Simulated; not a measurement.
Runs of the program on EuCd2P2. Symmetry: P-3m1, No. 164, trigonal system. Conventional cell: a = 4.340 Å, b = 4.340 Å, c = 7.133 Å, α = 90.00°, β = 90.00°, γ = 120.00°. Eu (site symmetry -3m) has 6 P at 3.06 Å as nearest neighbours. Cd (site symmetry 3m) has 4 P at 2.64 to 2.79 Å as nearest neighbours. P (site symmetry 3m) has 4 Cd at 2.64 to 2.79 Å as nearest neighbours. The cell is a database's computed one.

| task | level | spin | cell | k mesh | smearing | points for each segment of the path | gap on the mesh (eV) | pressure (GPa) | moment (μB) | relaxed volume (Å³/atom) | largest force (eV/Å) |
| --- | --- | --- | --- | --- | --- | --- | --- | --- | --- | --- | --- |
| relaxation of cell and atoms | revPBE | collinear, ferromagnetic start | relaxed | 7 × 7 × 4 | fermi-dirac 0.05 eV | - | - | 0.0 | 6.97 | (d) | - |
| band structure | LDA | non-collinear, ferromagnetic start, SOC | as given | 5 × 5 × 3 | fermi-dirac 0.05 eV | 14 | none | (c) | (a) | - | 0.02 |
| relaxation of cell and atoms | BLYP | collinear, ferromagnetic start | relaxed | 7 × 7 × 4 | fermi-dirac 0.05 eV | - | - | 0.0 | 6.95 | 25.13 | 0.01 |
| single point | PBE | collinear, ferromagnetic start | as given | 7 × 7 × 4 | gaussian 0.012 eV | - | none | 0.5 | 6.98 | - | (b) |
| band structure | BLYP | collinear, ferromagnetic start | as given | 7 × 7 × 4 | fermi-dirac 0.05 eV | 14 | none | 4.6 | 6.96 | - | 0.25 |

Alike in all rows: potentials or basis built-in PAW; cutoff (eV) 420.

Task: Estimate the missing entries.

Result: (a) 6.87; (b) 0.16; (c) -5.1; (d) 24.08.

Caveats: a cell with one magnetic atom can't hold antiferromagnetic order, which such compounds often take; without U or exact exchange the f levels are misplaced, which can close gaps and shift moments and volumes; spin-orbit coupling is left out, which moves the levels of the heavy elements (some runs); the PAW data sets come from PBE, with cores solved anew for the run's functional, which leaves a small shift of forces and pressure (some runs); the plane-wave basis is chosen anew once the cell has moved, so the energies of steps on either side of that aren't comparable (some runs); the thresholds are loose for stress (some runs).

A k mesh can miss the band edges, and rows without SOC leave out spin-orbit coupling on Cd, Eu.

A gap of «none» marks a metal or a gap under the smearing width.

Wall time of the runs with 5 atoms in the input: PBE single point, 7.7 s; BLYP band structure, 21 s; revPBE cell relaxation, 28 s; BLYP cell relaxation, 29 s; LDA band structure with spin-orbit coupling, 2.1 min. They ran on 2 threads of AMD EPYC 9R14 (Zen 4). Launch command: `dft run input.yaml --threads 2 --pin off --max-ram 5632MiB --backend cpu --events-out ev --progress --plain --runs-dir out`. The times give a sense of scale, and aren't a controlled comparison. The hosts were shared, so the times are rough. The program was a development build.
